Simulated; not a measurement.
Crystal: GdSe.

```
Gd Se
1.0
     0.00000    2.88550    2.88550
     2.88550    0.00000    2.88550
     2.88550    2.88550    0.00000
Gd Se
1 1
Direct
  0.00000 0.00000 0.00000
  0.50000 0.50000 0.50000
```

Alike in all runs: program unnamed; functional PBEsol; potentials or basis built-in PAW; cutoff 420 eV (not typed: the program's choice for these potentials); k mesh 7 × 7 × 7; occupations fermi-dirac, width 0.05 eV.

The same cell was started in several ways:

| start | free energy over the lowest (meV/atom) | net moment (μB) | site or absolute moments (μB) | gap |
| --- | --- | --- | --- | --- |
| collinear spin, ferromagnetic start of up to 5.2 μB; fixed moment 5.2 | 835.6 | 5.20 | Gd +5.91; Se -0.21 | - |
| collinear spin, ferromagnetic start of up to 7 μB; fixed moment 7 | 0.0 | 7.00 | Gd +6.86; Se -0.02 | - |
| collinear spin, ferromagnetic start of up to 1.8 μB; fixed moment 1.8 | 2522.2 | 1.80 | Gd +1.76; Se -0.02 | - |
| collinear spin, ferromagnetic start of up to 8.8 μB; fixed moment 8.8 | 1143.2 | 8.80 | Gd +7.48; Se +0.33 | - |
| collinear spin, program default start; fixed moment 0 | 3473.2 | 0.00 | - | - |
| collinear spin, ferromagnetic start of up to 3.5 μB; fixed moment 3.5 | 2129.4 | 3.50 | Gd +3.92; Se -0.10 | - |
| collinear spin, ferromagnetic start of up to 14 μB; fixed moment 14 | 9711.3 | 14.00 | Gd +8.43; Se +2.48 | - |
| collinear spin, ferromagnetic start of up to 10.5 μB; fixed moment 10.5 | 3509.8 | 10.50 | Gd +7.83; Se +1.01 | - |

All polarised runs hold their moment fixed, so the table maps the energy against it. A still lower state may exist.

Caveats: spin-orbit coupling is left out, which moves the levels of the heavy elements; the total moment is fixed, so each spin has its own Fermi level; without U or exact exchange the f levels are misplaced, which can close gaps and shift moments and volumes; a cell with one magnetic atom can't hold antiferromagnetic order, which such compounds often take (some runs).

Time and hardware: 8 timed runs behind this (PBEsol single point; inputs of 2 atoms) needed 2.5 to 4.2 s of wall time each (median 3.2 s), on 2 threads of Arm Neoverse V2. Launch command: `dft run input.yaml --threads 2 --pin off --max-ram 5632MiB --backend cpu --events-out ev --progress --plain --runs-dir out`. The hosts were shared, and the program was a development build.
